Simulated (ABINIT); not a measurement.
In2Au:

```
Au In
1.0
     0.00000    3.25100    3.25100
     3.25100    0.00000    3.25100
     3.25100    3.25100    0.00000
Au In
1 2
Direct
  0.00000 0.00000 0.00000
  0.75000 0.75000 0.75000
  0.25000 0.25000 0.25000
```

Program: ABINIT 10.8.3 (patched build). Alike in all runs: potentials or basis JTH PAW LDA v2.0; no spin polarisation; cell as given; cutoff (eV) 680; smearing fermi-dirac 0.05 eV. Hardware: 1 thread of Arm Neoverse V1 (shared host).

Order these runs on this cell by their wall time, lowest first.
A. task single point; level LDA; k mesh 9 × 9 × 9
B. task band structure; level LDA-PZ; k mesh 7 × 7 × 7
C. task single point; level LDA; k mesh 6 × 6 × 6

C (70 s), A (160 s), B (410 s).

Not every run made on this cell is shown here.
